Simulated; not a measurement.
input.yaml

```yaml
crystal:
  lattice:
    - [1.6691701394, 0.9636958291, 6.3777247342]
    - [-1.6691701394, 0.9636958291, 6.3777247342]
    - [0.0, -1.9273916588, 6.3777247341]
  atoms:
    - { symbol: K, position: [0.0, 0.0, 0.0] }
    - { symbol: Sc, position: [0.5, 0.5, 0.5] }
    - { symbol: O, position: [0.7755773807, 0.7755773807, 0.7755773807] }
    - { symbol: O, position: [0.2244226193, 0.2244226193, 0.2244226193] }
basis:
  ecutwfc: 420
kpoints:
  mp_grid: { grid: [9, 9, 9] }
hamiltonian:
  xc: pbe
scf:
  occupations: { method: gaussian, width: 0.02 }
output:
  forces: true
  stress: true
  eigenvalues: true
relax:
  adjacent_minimum: "off"
  f_tol: 0.01
  max_steps: 30
  cell: { stress_tol: 0.1, fix: [volume] }
```

Launched with
```bash
dft run input.yaml --threads 1 --pin off --max-ram 2560MiB --backend cpu --events-out ev --progress --plain --runs-dir out
```

All numbers below come from DFT PBE, scalar-relativistic, plane waves, PAW.

From the run's log, abridged:

```
Pseudopotentials: kind: paw
Pseudopotential: K, paw, valence charge 9, recommended cutoff 420 eV (normal)
Pseudopotential: Sc, paw, valence charge 11, recommended cutoff 420 eV (normal)
Pseudopotential: O, paw, valence charge 6, recommended cutoff 420 eV (normal)
Functional definition: PBE
Crystal: 4 atoms, lattice volume = 61.554 Å³
Basis set: ecut = 420 eV, 1221 PW (Γ), FFT grids on a1−a3, a2−a3, a3, exchange–correlation on 48×48×90 points (8 copies of the dense FFT grid, shifted against one another)
Bands: 20, of which v1, the nominal top of the filled ones, is band 16 counted from 1 (15 counted from 0)
Symmetry: 12 space group operations
Space group: R-3m (ITA 166), of the structure as read, at distance tolerance 3.9e-5 Å
k-points: 85 of 729
Initial density: superposition of atomic densities (neutral atoms: chi_scale 0, normalization atom), corrected by the library's trained network
Initial wavefunctions: pseudopotential atomic-orbital guess
Functional: x = pbe(κ = 0.804, μ = 0.21951497), c = pbe(β = 0.06672455)
SCF iter   1: F=—  HF=-4814.368558 eV  |F-HF|=—  |Δ(HF+E_count)|=         —  Δρ=1.15e-3  dr2=4.75e-4  ethr=1.77e-3  ⟨swp⟩=5.8  Hψ=8537  notcnv=0
SCF iter   2: F=—  HF=-4814.368430 eV  |F-HF|=—  |Δ(HF+E_count)|=   1.27e-4  Δρ=5.16e-4  dr2=1.01e-4  ethr=1.49e-6  ⟨swp⟩=2.0  Hψ=3907  notcnv=0
SCF iter   3: F=—  HF=-4814.368520 eV  |F-HF|=—  |Δ(HF+E_count)|=   8.97e-5  Δρ=2.55e-4  dr2=2.05e-5  ethr=3.14e-7  ⟨swp⟩=2.2  Hψ=2351  notcnv=0
SCF iter   4: F=—  HF=-4814.368599 eV  |F-HF|=—  |Δ(HF+E_count)|=   7.92e-5  Δρ=1.49e-4  dr2=1.16e-5  ethr=6.40e-8  ⟨swp⟩=2.0  Hψ=2635  notcnv=0
SCF iter   5: F=—  HF=-4814.368598 eV  |F-HF|=—  |Δ(HF+E_count)|=   1.08e-6  Δρ=3.57e-5  dr2=3.49e-7  ethr=3.64e-8  ⟨swp⟩=2.0  Hψ=2466  notcnv=0
SCF iter   6: F=-4814.368599 eV  HF=-4814.368599 eV  |F-HF|=1.91e-7  |Δ(HF+E_count)|=   1.27e-6  Δρ=1.10e-5  dr2=2.73e-8  ethr=3.13e-10  ⟨swp⟩=5.0  Hψ=7117  notcnv=0
SCF 1 converged in 6 iterations: F = -4814.368599 eV  dr2 = 2.73e-8
relax step   1: F+E_penalty+E_count = -4814.36859929 eV  Δ(F+E_penalty+E_count) = +0.000e0 eV  max|allowed force component| = 2.177e-1 eV/Å  Δτ_max = 0.0000 Å  P = -7.998 GPa  Ω = 61.554 Å³  fix = [volume]  reactions: volume -7.998 GPa (6 SCF iters, dr2 threshold 1.00e-7 eV, accepted)
Initial density: handed on by an earlier stage of this run
Initial wavefunctions: those handed on with the density
SCF iter   1: F=—  HF=-4814.372252 eV  |F-HF|=—  |Δ(HF+E_count)|=         —  Δρ=1.77e-3  dr2=1.15e-3  ethr=3.54e-6  ⟨swp⟩=2.0  Hψ=10376  notcnv=0
SCF iter   2: F=—  HF=-4814.372071 eV  |F-HF|=—  |Δ(HF+E_count)|=   1.81e-4  Δρ=9.46e-4  dr2=2.98e-4  ethr=3.54e-6  ⟨swp⟩=2.0  Hψ=2962  notcnv=0
SCF iter   3: F=—  HF=-4814.372047 eV  |F-HF|=—  |Δ(HF+E_count)|=   2.37e-5  Δρ=5.43e-4  dr2=9.42e-5  ethr=9.31e-7  ⟨swp⟩=2.0  Hψ=2635  notcnv=0
SCF iter   4: F=—  HF=-4814.372043 eV  |F-HF|=—  |Δ(HF+E_count)|=   4.28e-6  Δρ=2.35e-4  dr2=1.37e-5  ethr=2.94e-7  ⟨swp⟩=2.0  Hψ=2153  notcnv=0
SCF iter   5: F=—  HF=-4814.372045 eV  |F-HF|=—  |Δ(HF+E_count)|=   1.93e-6  Δρ=9.82e-5  dr2=1.26e-6  ethr=4.28e-8  ⟨swp⟩=2.0  Hψ=2159  notcnv=0
SCF iter   6: F=-4814.372046 eV  HF=-4814.372046 eV  |F-HF|=3.91e-8  |Δ(HF+E_count)|=   9.98e-7  Δρ=1.77e-5  dr2=4.31e-8  ethr=1.25e-9  ⟨swp⟩=5.1  Hψ=6916  notcnv=0
SCF 2 converged in 6 iterations: F = -4814.372046 eV  dr2 = 4.31e-8
relax step   2: F+E_penalty+E_count = -4814.37204578 eV  Δ(F+E_penalty+E_count) = -3.446e-3 eV  max|allowed force component| = 8.763e-2 eV/Å  Δτ_max = 0.0246 Å  P = -7.237 GPa  Ω = 61.554 Å³  energy of the carried Pulay correction = -2.455e-17 eV  fix = [volume]  reactions: volume -7.237 GPa (6 SCF iters, dr2 threshold 4.00e-7 eV, accepted)
SCF iter   1: F=—  HF=-4814.372652 eV  |F-HF|=—  |Δ(HF+E_count)|=         —  Δρ=5.02e-4  dr2=8.32e-5  ethr=2.72e-7  ⟨swp⟩=2.3  Hψ=10963  notcnv=0
SCF iter   2: F=—  HF=-4814.372654 eV  |F-HF|=—  |Δ(HF+E_count)|=   1.83e-6  Δρ=2.83e-4  dr2=2.85e-5  ethr=2.60e-7  ⟨swp⟩=2.0  Hψ=2634  notcnv=0
SCF iter   3: F=—  HF=-4814.372652 eV  |F-HF|=—  |Δ(HF+E_count)|=   1.60e-6  Δρ=1.73e-4  dr2=1.16e-5  ethr=8.89e-8  ⟨swp⟩=2.0  Hψ=2635  notcnv=0
SCF iter   4: F=—  HF=-4814.372651 eV  |F-HF|=—  |Δ(HF+E_count)|=   1.04e-6  Δρ=6.20e-5  dr2=9.29e-7  ethr=3.62e-8  ⟨swp⟩=2.0  Hψ=2138  notcnv=0
SCF iter   5: F=-4814.372651 eV  HF=-4814.372651 eV  |F-HF|=3.61e-8  |Δ(HF+E_count)|=   1.99e-7  Δρ=2.11e-5  dr2=6.02e-8  ethr=1.25e-9  ⟨swp⟩=5.0  Hψ=6627  notcnv=0
SCF 3 converged in 5 iterations: F = -4814.372651 eV  dr2 = 6.02e-8
relax step   3: F+E_penalty+E_count = -4814.37265141 eV  Δ(F+E_penalty+E_count) = -6.056e-4 eV  max|allowed force component| = 3.873e-3 eV/Å  Δτ_max = 0.0066 Å  P = -7.414 GPa  Ω = 61.554 Å³  energy of the carried Pulay correction = -2.455e-17 eV  fix = [volume]  reactions: volume -7.414 GPa (5 SCF iters, dr2 threshold 4.00e-7 eV, accepted)
SCF iter   1: F=—  HF=-4814.372689 eV  |F-HF|=—  |Δ(HF+E_count)|=         —  Δρ=8.16e-5  dr2=2.88e-6  ethr=1.46e-8  ⟨swp⟩=2.9  Hψ=11024  notcnv=0
SCF iter   2: F=—  HF=-4814.372700 eV  |F-HF|=—  |Δ(HF+E_count)|=   1.08e-5  Δρ=3.82e-5  dr2=5.69e-7  ethr=9.01e-9  ⟨swp⟩=2.0  Hψ=2341  notcnv=0
SCF iter   3: F=—  HF=-4814.372700 eV  |F-HF|=—  |Δ(HF+E_count)|=   2.38e-7  Δρ=1.95e-5  dr2=1.45e-7  ethr=1.78e-9  ⟨swp⟩=2.0  Hψ=2621  notcnv=0
SCF iter   4: F=—  HF=-4814.372700 eV  |F-HF|=—  |Δ(HF+E_count)|=   1.19e-7  Δρ=1.22e-5  dr2=8.53e-8  ethr=2.26e-10  ⟨swp⟩=5.0  Hψ=6898  notcnv=0
SCF iter   5: F=-4814.372700 eV  HF=-4814.372700 eV  |F-HF|=6.90e-10  |Δ(HF+E_count)|=   1.57e-8  Δρ=2.52e-6  dr2=2.10e-9  ethr=2.26e-10  ⟨swp⟩=4.0  Hψ=4847  notcnv=0
SCF 4 converged in 5 iterations: F = -4814.372700 eV  dr2 = 2.10e-9
relax step   4: F+E_penalty+E_count = -4814.37270042 eV  Δ(F+E_penalty+E_count) = -4.902e-5 eV  max|allowed force component| = 2.803e-3 eV/Å  Δτ_max = 0.0003 Å  P = -7.439 GPa  Ω = 61.554 Å³  energy of the carried Pulay correction = +4.910e-17 eV  fix = [volume]  reactions: volume -7.439 GPa (5 SCF iters, dr2 threshold 7.22e-8 eV, accepted)
Initial wavefunctions: pseudopotential atomic-orbital guess (no wavefunctions were taken with the density)
SCF iter   1: F=—  HF=-4814.372698 eV  |F-HF|=—  |Δ(HF+E_count)|=         —  Δρ=6.32e-5  dr2=6.81e-8  ethr=6.06e-8  ⟨swp⟩=3.0  Hψ=12327  notcnv=0
SCF iter   2: F=—  HF=-4814.372745 eV  |F-HF|=—  |Δ(HF+E_count)|=   4.75e-5  Δρ=3.16e-5  dr2=1.67e-8  ethr=2.13e-10  ⟨swp⟩=2.0  Hψ=2920  notcnv=0
SCF iter   3: F=—  HF=-4814.372758 eV  |F-HF|=—  |Δ(HF+E_count)|=   1.26e-5  Δρ=1.40e-6  dr2=9.15e-10  ethr=5.23e-11  ⟨swp⟩=2.0  Hψ=2626  notcnv=0
SCF iter   4: F=—  HF=-4814.372758 eV  |F-HF|=—  |Δ(HF+E_count)|=   1.40e-9  Δρ=7.62e-7  dr2=2.87e-10  ethr=1.00e-12  ⟨swp⟩=4.5  Hψ=5845  notcnv=0
SCF iter   5: F=-4814.372758 eV  HF=-4814.372758 eV  |F-HF|=1.47e-10  |Δ(HF+E_count)|=  2.12e-10  Δρ=2.22e-7  dr2=1.05e-11  ethr=1.00e-12  ⟨swp⟩=4.0  Hψ=4949  notcnv=0
SCF 5 converged in 5 iterations: F = -4814.372758 eV  dr2 = 1.05e-11
SCF converged after 5 iterations
Free energy (F): -4814.372758 eV
Harris-Foulkes:  -4814.372758 eV  (|F-HF|=1.47e-10)
Internal energy: -4814.372758 eV  (E = F + TS)
E sigma→0 (E₀):  -4814.372758 eV
Fermi energy:    8.407346 eV
--- Per-component energies (eV) ---
  E_band       = -252.276824
  E_kinetic    = 864.459144
  E_local      = -2144.027728  (includes V_loc(G=0)·N_el)
  E_nonlocal   = 186.200857
  E_hartree    = 769.739818
  E_xc         = -389.609373
  E_vxc        = -485.644601  (∫ρ·V_xc dr)
  E_paw        = -2050.992209  (= ΣΔE_a)
  E_vpaw       = -212.749032  (= ΣTr[D̂ρ^β])
  E_aug_tail   = 0.004808  (compensation charges beyond the density's cutoff)
  E_ewald      = -2050.148076
  E_smearing   =  0.000000  (= −TS)
--- Forces (eV/Å), atoms counted from 1 ---
  atom   1  K      0.00000000     0.00000000     0.00000000
  atom   2  Sc     0.00000000     0.00000000     0.00000000
  atom   3  O      0.00000000     0.00000000     0.00276991
  atom   4  O      0.00000000     0.00000000    -0.00276991
--- Stress (GPa, compression-positive) ---
       -7.464233       0.000000       0.000000
        0.000000      -7.464233       0.000000
        0.000000       0.000000      -7.387166
  P = ⅓ Tr σ = -7.4385 GPa (-74.385 kbar)
--- Band table (eV; the first three rows and the last of 85) ---
  k-point 0: bands = ["-40.9215", "-22.6288", "-19.6547", "-19.3425", "-19.3425", "-9.3221", "-8.6371", "-5.7283", "-5.6610", "-5.6610", "3.9050", "4.8036", "4.8036", "6.3198", "6.5944", "6.5944", "10.3486", "11.2236", "11.2236", "11.5815"]
  k-point 1: bands = ["-40.9173", "-22.6091", "-19.6436", "-19.3879", "-19.3505", "-9.2433", "-8.6481", "-5.7873", "-5.7361", "-5.6890", "4.0577", "4.7101", "4.8646", "6.1646", "6.3921", "6.4756", "10.7580", "11.1915", "11.3832", "11.6771"]
  k-point 2: bands = ["-40.9067", "-22.5585", "-19.6162", "-19.4996", "-19.3708", "-9.0491", "-8.6792", "-6.0856", "-5.7590", "-5.7505", "4.3468", "4.5791", "5.0139", "5.3908", "6.2135", "6.4616", "11.0183", "11.5694", "11.7360", "11.8236"]
  k-point 84: bands = ["-40.9173", "-22.6098", "-19.6418", "-19.3880", "-19.3505", "-9.3513", "-8.5063", "-5.7873", "-5.7775", "-5.6891", "4.3470", "4.5760", "4.8835", "6.0034", "6.2289", "6.4421", "11.0035", "11.4003", "11.4031", "11.6221"]
--- Relaxed structure (4 steps of the walk, 4 accepted, 1 SCFs on fresh bases) ---
  F+E_penalty+E_count = -4814.37275791 eV   max|allowed force component| = 2.770e-3 eV/Å   (the final SCF, on the basis selected at the relaxed cell)
  cell:  # Å, volume = 61.5542 Å³
    - [1.66708765, 0.96249350, 6.39366849]
    - [-1.66708765, 0.96249350, 6.39366849]
    - [0.0, -1.92498700, 6.39366849]
  atoms:
    - { symbol: K, position: [0.0, 0.0, 0.0] }
    - { symbol: Sc, position: [0.49999999, 0.49999999, 0.49999999] }
    - { symbol: O, position: [0.77650272, 0.77650272, 0.77650272] }
    - { symbol: O, position: [0.22349727, 0.22349727, 0.22349727] }
```

The relaxation met its thresholds.

Time: 31 s on 1 thread of Arm Neoverse V1 (shared host), peak memory 0.4 GiB.